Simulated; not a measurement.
# Telling polymorphs of HgI₂ apart by ²⁰¹Hg

Computed with an electronic-structure code: DFT, PBE, plane waves and PAW, scalar-relativistic, 420 eV cutoff. Q(²⁰¹Hg) = 387.0 mb, I = 3/2. The cells come from the COD and the Materials Project (computed, not necessarily observed phases), with the atoms as given or relaxed (PBE, cell held). Spin–orbit coupling is left out, which moves gradients at and beside heavy atoms (Hg) by some per cent and at some sites by far more.

Task: Rank the structures by their largest ²⁰¹Hg |C_Q|, smallest first.
A. C2, 24 atoms in the cell run; Hg sites: (1) 4 I at 2.83–2.86 Å. (2) 4 I at 2.82–2.86 Å. (3) 4 I at 2.83–2.86 Å. (4) 4 I at 2.82–2.86 Å.
B. Cmc2_1, 6 atoms in the cell run; Hg site: 2 I at 2.67–2.68 Å, angle 180°

Result: A (35.8 MHz), B (382 MHz).

Of two timed runs behind this (inputs of 6 to 24 atoms), the shorter needed 3.8 min of wall time and the longer 21 min, on one thread of Arm Neoverse V1 or Arm Neoverse V2. The hosts were shared with other jobs. The program was a development build.
